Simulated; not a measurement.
**CaMn2As2**

Level of theory: DFT, PBE, scalar-relativistic, collinear spin; plane waves to 420 eV with PAW datasets, Γ-centred 8×8×4 mesh, 0.05 eV Gaussian smearing. The datasets are the program's generated set soft_2.

```cif
data_structure
_symmetry_space_group_name_H-M 'P 1'
_symmetry_Int_Tables_number 1
_cell_length_a 4.1527
_cell_length_b 4.1527
_cell_length_c 6.9580
_cell_angle_alpha 90.000
_cell_angle_beta 90.000
_cell_angle_gamma 120.000
_cell_volume 103.92
loop_
_atom_site_label
_atom_site_type_symbol
_atom_site_fract_x
_atom_site_fract_y
_atom_site_fract_z
_atom_site_occupancy
As1 As 0.66667 0.33333 0.73658 1
As2 As 0.33333 0.66667 0.26342 1
Ca1 Ca 0.00000 0.00000 0.00000 1
Mn1 Mn 0.33333 0.66667 0.61372 1
Mn2 Mn 0.66667 0.33333 0.38628 1
```

The chain of runs began from a structure of the Materials Project database, expanded in volume; all values here are this work's own. Such entries can be computed or ordered models and not known phases.

Magnetic state: antiferromagnetic, site spin moments Mn 3.48, -3.48 μB.

Question: Which orbitals carry the states at the Fermi level, and how many states are there?

Answer: Within 0.1 eV of it: Mn 3d 84 %, As 4p 13 % (shares among the projected shells, which hold 80 % of the states there). The Fermi level sits on a steep edge: the density of states is 0.6, 0.7 and 2.1 states/eV per cell at −0.1, 0 and +0.1 eV.

Density of states (tetrahedra, averaged over 0.4 eV; states/eV per cell of 5 atoms; energy in eV from the Fermi level; projections on Löwdin-orthogonalised atomic orbitals, summed over sites):

```tsv
E	total	As 4p	Mn 3d up	Mn 3d down	Mn 4s	Ca 4s
-5.25	0.4	0.2	0.0	0.0	0.1	0.0
-4.85	5.1	3.1	0.4	0.4	0.8	0.2
-4.45	3.8	2.0	0.5	0.5	0.4	0.1
-4.05	1.8	0.8	0.4	0.4	0.1	0.0
-3.65	8.9	3.6	2.4	2.4	0.1	0.1
-3.25	6.9	2.7	1.9	1.9	0.0	0.0
-2.85	4.1	1.4	1.3	1.3	0.0	0.0
-2.45	5.2	1.3	1.7	1.7	0.1	0.0
-2.05	6.8	2.6	1.9	1.9	0.1	0.0
-1.65	3.1	1.1	0.9	0.9	0.0	0.0
-1.25	5.3	1.8	1.5	1.5	0.0	0.0
-0.85	2.2	0.8	0.6	0.6	0.0	0.0
-0.45	1.0	0.4	0.3	0.3	0.0	0.0
-0.05	1.1	0.2	0.3	0.3	0.0	0.0
0.35	4.0	0.2	1.6	1.6	0.1	0.0
0.75	6.7	0.6	2.6	2.6	0.1	0.1
1.15	6.1	0.6	2.3	2.3	0.1	0.1
1.55	3.5	0.5	1.1	1.1	0.1	0.1
1.95	3.7	0.7	1.1	1.1	0.0	0.1
2.35	0.7	0.1	0.1	0.1	0.0	0.0
2.75	3.5	0.3	0.3	0.3	0.2	0.2
3.15	3.8	0.2	0.2	0.2	0.3	0.2
3.55	5.0	0.3	0.2	0.2	0.5	0.2
3.95	5.9	0.3	0.2	0.2	0.5	0.2
```

The run wasn't fully tested for a lower electronic state. Site moments are of spin, integrated over atomic spheres.

Cost: the run behind this (5 atoms in its input, 3 SCF iterations) took 95 s of wall time on 4 threads of Arm Neoverse V1, with a peak memory of 1.1 GiB. Command: `dft run input.yaml --threads 4 --pin off --max-ram 7168MiB --backend cpu --events-out ev --progress --plain --runs-dir out`. The host was shared, so the time is rough. The program was a development build.
